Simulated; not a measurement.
A run on CdHgTe$_{2}$ that went wrong

Intended: CdHgTe$_{2}$, PBE, plane waves and PAW. The input:

```yaml
crystal:
  lattice:
    - [4.3910273908, 2.5351608461, 14.3304663653]
    - [-4.3910273908, 2.5351608461, 14.3304663653]
    - [0.0, -5.0703216922, 14.3304663653]
  atoms:
    - { symbol: Cd, position: [0.99982653, 0.99982653, 0.99982653] }
    - { symbol: Hg, position: [0.50000908, 0.50000908, 0.50000908] }
    - { symbol: Te, position: [0.12481884, 0.12481884, 0.12481884] }
    - { symbol: Te, position: [0.62534555, 0.62534555, 0.62534555] }
basis:
  ecutwfc: 420
kpoints:
  mp_grid: { grid: [3, 3, 3] }
hamiltonian:
  xc: pbe
scf:
  occupations: { method: gaussian, width: 0.1 }
  max_iter: 77
output:
  forces: true
  stress: true
  eigenvalues: true
```

Command:

```bash
dft run input.yaml --threads 1 --pin off --max-ram 2560MiB --backend cpu --events-out ev --progress --plain --runs-dir out
```

Output, shortened (HF is the Harris–Foulkes energy, dr2 the density residual in eV):

```text
Pseudopotential: Cd, paw, valence charge 20, recommended cutoff 420 eV (normal)
Pseudopotential: Hg, paw, valence charge 20, recommended cutoff 420 eV (normal)
Pseudopotential: Te, paw, valence charge 16, recommended cutoff 420 eV (normal)
Crystal: 4 atoms, lattice volume = 957.157 Å³
Basis set: ecut = 420 eV, 18737 PW (Γ), FFT grids on a1−a3, a2−a3, a3, exchange–correlation on 120×120×216 points (8 copies of the dense FFT grid, shifted against one another)
Bands: 44, of which v1, the nominal top of the filled ones, is band 36 counted from 1 (35 counted from 0)
Symmetry: 6 space group operations
Space group: R3m (ITA 160), of the structure as read, at distance tolerance 9.9e-5 Å
k-points: 6 of 27 (time reversal used)
Initial density: superposition of atomic densities, corrected by the library's trained network
SCF iter   1: HF=-36021.582940 eV  Δρ=1.07e-2  dr2=9.39e0
SCF iter   2: HF=-36022.042862 eV  Δρ=9.03e-3  dr2=5.65e0
SCF iter   3: HF=-36021.453953 eV  Δρ=5.62e-3  dr2=1.29e0
SCF iter   4: HF=-36021.349120 eV  Δρ=6.51e-3  dr2=9.49e-1
   ...
SCF iter  17: HF=-36021.141570 eV  Δρ=1.32e-5  dr2=1.19e-5  recentre
SCF iter  18: HF=-36021.141569 eV  Δρ=7.14e-6  dr2=2.79e-6
SCF iter  19: F=-36021.141568 eV  HF=-36021.141568 eV  Δρ=1.12e-6  dr2=8.48e-8
SCF 1 converged in 19 iterations: F = -36021.141568 eV  dr2 = 8.48e-8
SCF converged after 19 iterations
Free energy (F): -36021.141568 eV
E sigma→0 (E₀):  -36020.999948 eV
Entropy (-TS):   -0.283240 eV (-70.810 meV/atom)
Fermi energy:    -3.884001 eV
--- Forces (eV/Å), atoms counted from 1 ---
  atom   1  Cd     0.00000000     0.00000000     0.00036568
  atom   2  Hg     0.00000000    -0.00000000    -0.00047565
  atom   3  Te     0.00000000     0.00000000    -0.04009726
  atom   4  Te     0.00000000    -0.00000000     0.04022470
--- Stress (GPa, compression-positive) ---
       -0.095549       0.000000       0.000000
        0.000000      -0.095549       0.000000
        0.000000       0.000000      -0.095945
  P = ⅓ Tr σ = -0.0957 GPa (-0.957 kbar)
```

Question: The run converged, but its numbers aren't those of the intended crystal and state. Why?

Answer: The fault is lattice vectors in bohr read as angstrom. Every length is 1.89 times too long, so the atoms are nearly free. The cure is the vectors in angstrom.

Fix (which also takes the mesh and iteration limit of the reference run):

```diff
 crystal:
   lattice:
-    - [4.3910273908, 2.5351608461, 14.3304663653]
-    - [-4.3910273908, 2.5351608461, 14.3304663653]
-    - [0.0, -5.0703216922, 14.3304663653]
+    - [2.3236307016, 1.341548811, 7.5833531998]
+    - [-2.3236307016, 1.341548811, 7.5833531998]
+    - [0.0, -2.6830976221, 7.5833531998]
 kpoints:
-  mp_grid: { grid: [3, 3, 3] }
+  mp_grid: { grid: [12, 12, 12] }
 scf:
-  max_iter: 77
```

With the mended input the run converges and gives a largest force of 0.023 eV/Å, no gap. The faulty run's energy lay 2.02 eV per atom higher.

The mended run took 89 s on 1 thread of Intel(R) Xeon(R) Platinum 8488C (Sapphire Rapids) (shared host), peak memory 1 GiB.